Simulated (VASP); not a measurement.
# Al2Ru (I4/mmm) in VASP: a series of runs

One crystal, Al2Ru, is run at these levels: PBE; tasks: single point.

Program: VASP 6.6.1. These are calculated values, not measurements. Logs are shortened: lines on timing, memory, paths and dates and some standing lists are left out, and cuts for length are marked.

## 1. Starting point

Symmetry: I4/mmm, No. 139, tetragonal system. The conventional cell has a = 3.121 Å, b = 3.121 Å, c = 8.444 Å, α = 90.00°, β = 90.00°, γ = 90.00°. Ru (site symmetry 4/mmm) has 10 Al at 2.58 to 2.88 Å as nearest neighbours. Around Al (site symmetry 4mm) lie 5 Ru at 2.58 to 2.88 Å and 5 Al at 2.69 Å.

The cell comes from a database or a generator and needn't be the stable form of this composition.

## 2. Single point, PBE

Contents of INCAR:

```
PREC = Accurate
ENCUT = 450
EDIFF = 1E-6
ISMEAR = 1
SIGMA = 0.02
LREAL = F
LASPH = T
NELM = 100
ALGO = Normal
ISIF = 2
LWAVE = F
LCHARG = F
GGA = PE
ADDGRID = F
```

Contents of KPOINTS:

```
regular mesh
0
Gamma
  5 5 5
```

Contents of POSCAR:

```
Al2Ru
1.0
   -1.5604216200      1.5604216200      4.2218055900
    1.5604216200     -1.5604216200      4.2218055900
    1.5604216200      1.5604216200     -4.2218055900
Ru Al
1 2
Direct
    0.0000000000      0.0000000000      0.0000000000
    0.3407978100      0.3407978100      0.0000000000
    0.6592021900      0.6592021900      0.0000000000
```

Potentials or basis: VASP PAW PBE potentials, release 64 (Ru_pv, Al).

Started as:

```bash
> cat potpaw_PBE.64/Ru_pv/POTCAR potpaw_PBE.64/Al/POTCAR > POTCAR
> mpirun -np 1 vasp_std > vasp.out
```

OUTCAR:

```text
PREC = Accurate
   ENCUT = 450
   EDIFF = 1E-6
   ISMEAR = 1
   LREAL = F
   LASPH = T
   NELM = 100
   ISIF = 2
   GGA = PE

 Found     18 irreducible k-points:

 Following reciprocal coordinates:
            Coordinates               Weight
  0.000000  0.000000  0.000000      1.000000
  0.200000  0.000000 -0.000000      8.000000
  0.400000  0.000000 -0.000000      8.000000
  0.200000  0.200000 -0.000000      8.000000
  0.400000  0.200000 -0.000000     16.000000
 -0.400000  0.200000  0.000000     16.000000
   k-points           NKPTS =     18   k-points in BZ     NKDIM =     18   number of bands    NBANDS=     14
   number of dos      NEDOS =    301   number of ions     NIONS =      3
   total plane-waves  NPLWV =  46656
   dimension x,y,z NGX =    36 NGY =   36 NGZ =   36
   dimension x,y,z NGXF=    72 NGYF=   72 NGZF=   72
   ions per type =               1   2
   NGX,Y,Z   is equivalent  to a cutoff of  12.56, 12.56, 12.56 a.u.
   NGXF,Y,Z  is equivalent  to a cutoff of  25.13, 25.13, 25.13 a.u.
 SYSTEM =  unknown system
   PREC   = accura    normal or accurate (medium, high low for compatibility)
   ISTART =      0    job   : 0-new  1-cont  2-samecut
   ICHARG =      2    charge: 1-file 2-atom 10-const
   ISPIN  =      1    spin polarized calculation?
   LNONCOLLINEAR =      F non collinear calculations
   LSORBIT =      F    spin-orbit coupling
   LASPH  =      T    aspherical Exc in radial PAW
   ENCUT  =  450.0 eV  33.07 Ry    5.75 a.u.   8.24  8.24  8.24*2*pi/ulx,y,z
   NELM   =    100;   NELMIN=  2; NELMDL= -5     # of ELM steps
   EDIFF  = 0.1E-05   stopping-criterion for ELM
   LREAL  =      F    real-space projection
   EDIFFG = 0.1E-04   stopping-criterion for IOM
   NSW    =      0    number of steps for IOM
   IBRION =     -1    ionic relax: 0-MD 1-quasi-New 2-CG
   NFREE  =      0    steps in history (QN), initial steepest desc. (CG)
   ISIF   =      2    stress and relaxation
   ISYM   =      2    0-nonsym 1-usesym 2-fastsym
   POTIM  = 0.5000    time-step for ionic-motion
   TEBEG  =    0.0;   TEEND  =   0.0 temperature during run
   PSTRESS=    0.0 pullay stress
   NELECT =      20.0000    total number of electrons
   NUPDOWN=      -1.0000    fix difference up-down
   EMIN   =  10.00;   EMAX   =-10.00  energy-range for DOS
   EFERMI =   0.00;   METHOD = LEGACY
   ISMEAR =     1;   SIGMA  =   0.02  broadening in eV -4-tet -1-fermi 0-gaus
   EFERMI_NEDOS =   21; number of points for ismear=-14 and -15
   IALGO  =     38    algorithm
   IMIX   =      4    mixing-type and parameters
     AMIX     =   0.40;   BMIX     =  1.00
     AMIX_MAG =   1.60;   BMIX_MAG =  1.00
  volume/ion in A,a.u.               =      13.71        92.49
  Fermi-wavevector in a.u.,A,eV,Ry     =   1.287471  2.432967 22.552766  1.657582
  Thomas-Fermi vector in A             =   2.419483
   LORBIT       =      0    0 simple, 1 ext, 2 COOP (PROOUT), +10 PAW based schemes
   GGA     = PE    functional components
   LHFCALC =     F    Hartree Fock is set to
   AEXX    =    0.0000 exact exchange contribution
   IVDW    =     0    specifies the selected vdW correction
   LEPSILON=     F    determine dielectric tensor
   LRPA    =     F    only Hartree local field effects (RPA)
 non-spin polarized calculation
 Methfessel and Paxton  Order N= 1 SIGMA  =   0.02
  energy-cutoff  :      450.00
  volume of cell :       41.12
 maximum number of plane-waves:       915
 NGX is ok and might be reduce to    36
   NGX = 17   NGY = 17   NGZ = 17

 number of electron      19.9999999 magnetization

 Free energy of the ion-electron system (eV)
  ---------------------------------------------------
  ext. energy  EPLUGINS =         0.00000000
  ---------------------------------------------------
  free energy    TOTEN  =       -18.71065837 eV

  energy without entropy =      -18.71082067  energy(sigma->0) =      -18.71071247

 E-fermi :  10.7448     XC(G=0): -11.9213

 val. band max:       10.7252905487   @ k =  -0.2000   0.2000   0.0000
 cond. band min:      10.7627972158   @ k =   0.4000   0.4000   0.0000
 fundamental gap:      0.0375066671
 Fermi energy:        10.7448152205

 k-point     1 :       0.0000    0.0000    0.0000
  band No.  band energies     occupation
      1     -32.0074      2.00000
      2     -32.0074      2.00000
      3     -31.9247      2.00000
      4      -0.3041      2.00000
      5       5.2049      2.00000
      6       6.8303      2.00000
      7       8.6327      2.00000
      8       8.6327      2.00000
      9       8.6390      2.00000
     10       9.6589      2.00000
     11      13.0242      0.00000
     12      15.2888      0.00000
     13      16.7614      0.00000
     14      16.7614      0.00000

 k-point     2 :       0.2000    0.0000   -0.0000
  band No.  band energies     occupation
      1     -32.0534      2.00000
      2     -32.0034      2.00000
      3     -31.9203      2.00000
      4       0.4329      2.00000
      5       5.4768      2.00000
      6       6.9291      2.00000
      7       7.2304      2.00000
      8       8.8085      2.00000
      9       9.0121      2.00000
     10       9.3091      2.00000
     11      12.8880      0.00000
     12      13.6978      0.00000
     13      14.9110      0.00000
     14      16.5930      0.00000

 k-point     3 :       0.4000    0.0000   -0.0000
  band No.  band energies     occupation
      1     -32.1271      2.00000
      2     -31.9969      2.00000
      3     -31.9132      2.00000
      4       2.4434      2.00000
      5       4.9425      2.00000
      6       6.1984      2.00000
      7       7.3842      2.00000
      8       8.1888      2.00000
      9       8.2388      2.00000
     10       9.1429      2.00000
     11      11.3809      0.00000
     12      13.7793      0.00000
     13      15.3208      0.00000
     14      17.2875      0.00000

 k-point     4 :       0.2000    0.2000   -0.0000
  band No.  band energies     occupation
      1     -32.0500      2.00000
      2     -32.0478      2.00000
      3     -31.9162      2.00000
      4       1.2909      2.00000
      5       5.2587      2.00000
      6       7.0978      2.00000
      7       7.7290      2.00000
      8       7.7815      2.00000
      9       8.2980      2.00000
     10       9.5626      2.00000
     11      12.6344      0.00000
     12      13.3793      0.00000
     13      15.0571      0.00000
     14      16.4476      0.00000

 k-point     5 :       0.4000    0.2000   -0.0000
  band No.  band energies     occupation
      1     -32.1218      2.00000
      2     -32.0416      2.00000
      3     -31.9090      2.00000
      4       3.2309      2.00000
      5       4.9077      2.00000
      6       6.2574      2.00000
      7       7.1604      2.00000
      8       7.9992      2.00000
      9       8.4734      2.00000
     10       9.4886      2.00000
     11      11.1915      0.00000
     12      13.9052      0.00000
     13      14.4139      0.00000
     14      16.1140      0.00000

 k-point     6 :      -0.4000    0.2000    0.0000
  band No.  band energies     occupation
      1     -32.1218      2.00000
      2     -32.0415      2.00000
      3     -31.9087      2.00000
      4       2.7579      2.00000
      5       5.3419      2.00000
      6       6.4105      2.00000
      7       7.2182      2.00000
      8       7.8075      2.00000
      9       8.6225      2.00000
     10       9.7749      2.00000
     11      11.9747      0.00000
     12      13.5558      0.00000
     13      14.3995      0.00000
     14      15.1120      0.00000

 [... further k-points ...]

------------------------ aborting loop because EDIFF is reached ----------------------------------------

  FORCE on cell =-STRESS in cart. coord.  units (eV):
  Direction    XX          YY          ZZ          XY          YZ          ZX
  --------------------------------------------------------------------------------------
  -------------------------------------------------------------------------------------
  Total        1.1023411      1.1023411      0.8100934      0.0000000      0.0000000      0.0000000
  in kB       42.9521049     42.9521049     31.5648345      0.0000000      0.0000000      0.0000000
  external PRESSURE =      39.1563481 kB  Pullay stress =       0.0000000 kB

 VOLUME and BASIS-vectors are now :
 -----------------------------------------------------------------------------
  energy-cutoff  :      450.00
  volume of cell :       41.12
      direct lattice vectors                 reciprocal lattice vectors
    -1.560421620  1.560421620  4.221805590     0.000000000  0.320426219  0.118432739
     1.560421620 -1.560421620  4.221805590     0.320426219  0.000000000  0.118432739
     1.560421620  1.560421620 -4.221805590     0.320426219  0.320426219  0.000000000

 POSITION                                       TOTAL-FORCE (eV/Angst)
 -----------------------------------------------------------------------------------
      0.00000      0.00000      0.00000         0.000000      0.000000     -0.000000
      0.00000      0.00000      2.87756         0.000000      0.000000     -0.039354
      0.00000      0.00000      5.56605        -0.000000     -0.000000      0.039354
 -----------------------------------------------------------------------------------
    total drift:                                0.000000     -0.000000      0.000000

  FREE ENERGIE OF THE ION-ELECTRON SYSTEM (eV)
  ---------------------------------------------------
  free  energy   TOTEN  =       -18.7106583652 eV

  energy  without entropy=      -18.7108206688  energy(sigma->0) =      -18.71071247
```

Run time: 9.2 s. Hardware: 1 thread of Intel Xeon 6975P-C (Granite Rapids), shared host; peak memory 0.2 GiB.

These settings aren't checked as converged: the numbers below hold their error.

What came out:

- Free energy: -18.7107 eV
- Pressure: 3.9 GPa
- Largest force: 0.039 eV/Å
- Band gap on the k mesh: 0.04 eV, indirect (least direct gap 1.07 eV)

Caveat: the k mesh is coarse (spacing up to 0.57 Å⁻¹), so the values aren't converged; an odd mesh through Γ misses points on the zone boundary, where band edges often lie.

## 3. Single point, PBE

INCAR, as its differences from that of step 2:

```diff
@@ -1,2 +1,2 @@
-PREC = Accurate
+PREC = Low
 ENCUT = 450
@@ -4,3 +4,3 @@
 ISMEAR = 1
-SIGMA = 0.02
+SIGMA = 0.1
 LREAL = F
```

KPOINTS is that of step 2.

POSCAR is that of step 2.

Potentials or basis: VASP PAW PBE potentials, release 64 (Ru_pv, Al).

Started as:

```bash
> cat potpaw_PBE.64/Ru_pv/POTCAR potpaw_PBE.64/Al/POTCAR > POTCAR
> mpirun -np 1 vasp_std > vasp.out
```

OUTCAR:

```text
PREC = Low
   ENCUT = 450
   EDIFF = 1E-6
   ISMEAR = 1
   LREAL = F
   LASPH = T
   NELM = 100
   ISIF = 2
   GGA = PE

 Found     18 irreducible k-points:

 Following reciprocal coordinates:
            Coordinates               Weight
  0.000000  0.000000  0.000000      1.000000
  0.200000  0.000000 -0.000000      8.000000
  0.400000  0.000000 -0.000000      8.000000
  0.200000  0.200000 -0.000000      8.000000
  0.400000  0.200000 -0.000000     16.000000
 -0.400000  0.200000  0.000000     16.000000
[... 180 lines left out ...]
  FORCE on cell =-STRESS in cart. coord.  units (eV):
  Direction    XX          YY          ZZ          XY          YZ          ZX
  --------------------------------------------------------------------------------------
  -------------------------------------------------------------------------------------
  Total        1.1837661      1.1837661      0.6928168      0.0000000      0.0000000      0.0000000
  in kB       46.1247828     46.1247828     26.9952187      0.0000000      0.0000000      0.0000000
  external PRESSURE =      39.7482614 kB  Pullay stress =       0.0000000 kB

 VOLUME and BASIS-vectors are now :
 -----------------------------------------------------------------------------
  energy-cutoff  :      450.00
  volume of cell :       41.12
      direct lattice vectors                 reciprocal lattice vectors
    -1.560421620  1.560421620  4.221805590     0.000000000  0.320426219  0.118432739
     1.560421620 -1.560421620  4.221805590     0.320426219  0.000000000  0.118432739
     1.560421620  1.560421620 -4.221805590     0.320426219  0.320426219  0.000000000

 POSITION                                       TOTAL-FORCE (eV/Angst)
 -----------------------------------------------------------------------------------
      0.00000      0.00000      0.00000         0.000000      0.000000     -0.000000
      0.00000      0.00000      2.87756        -0.000000     -0.000000      0.005263
      0.00000      0.00000      5.56605         0.000000      0.000000     -0.005263
 -----------------------------------------------------------------------------------
    total drift:                               -0.000000      0.000000      0.000000

  FREE ENERGIE OF THE ION-ELECTRON SYSTEM (eV)
  ---------------------------------------------------
  free  energy   TOTEN  =       -18.7108556377 eV

  energy  without entropy=      -18.7099779145  energy(sigma->0) =      -18.71056306
```

stdout:

```text
POSCAR found type information on POSCAR RuAl
 POSCAR found :  2 types and       3 ions
 scaLAPACK will be used
 LDA part: xc-table for (Slater+PW92), standard interpolation
 POSCAR, INCAR and KPOINTS ok, starting setup
 FFT: planning ... GRIDC
 FFT: planning ... GRID_SOFT
 FFT: planning ... GRID
 WAVECAR not read
 entering main loop
```

Wall time 5.8 s (1 thread of Intel Xeon 6975P-C (Granite Rapids), shared host); peak memory 0.12 GiB.

These settings aren't checked as converged: the numbers below hold their error.

What came out:

| Quantity | Value |
| --- | --- |
| Free energy | -18.7109 eV |
| Pressure | 4.0 GPa |
| Largest force | 0.005 eV/Å |
| Band gap on the k mesh | 0.07 eV, indirect (least direct gap 1.09 eV) |

Caveat: the k mesh is coarse (spacing up to 0.57 Å⁻¹), so the values aren't converged; an odd mesh through Γ misses points on the zone boundary, where band edges often lie.

## 4. Single point, PBE

INCAR, as its differences from that of step 3:

```diff
@@ -1,2 +1,2 @@
-PREC = Low
+PREC = Normal
 ENCUT = 450
```

KPOINTS is that of step 3.

POSCAR is that of step 3.

Started as:

```bash
> cat potpaw_PBE.64/Ru_pv/POTCAR potpaw_PBE.64/Al/POTCAR > POTCAR
> mpirun -np 1 vasp_std > vasp.out
```

Wall time 7.7 s (1 thread of Intel Xeon 6975P-C (Granite Rapids), shared host); peak memory 0.15 GiB.

These settings aren't checked as converged: the numbers below hold their error.

Results:

```yaml
Free_energy: -18.7110 eV
Pressure: 4.0 GPa
Band_gap_on_the_k_mesh: 0.07 eV, indirect (least direct gap 1.09 eV)
```

Caveat: the k mesh is coarse (spacing up to 0.57 Å⁻¹), so the values aren't converged; an odd mesh through Γ misses points on the zone boundary, where band edges often lie.

## 5. The reference run

An earlier run on the cell as given: functional PBE; potentials or basis VASP PAW PBE potentials, release 64 (Ru_pv, Al); cutoff 520 eV; k mesh 12 × 12 × 12; occupations fermi-dirac, width 0.05 eV; no spin polarisation.

- Pressure: 3.9 GPa
- Largest force: 0.055 eV/Å
- Band gap on the k mesh: none (metal or under the smearing width)
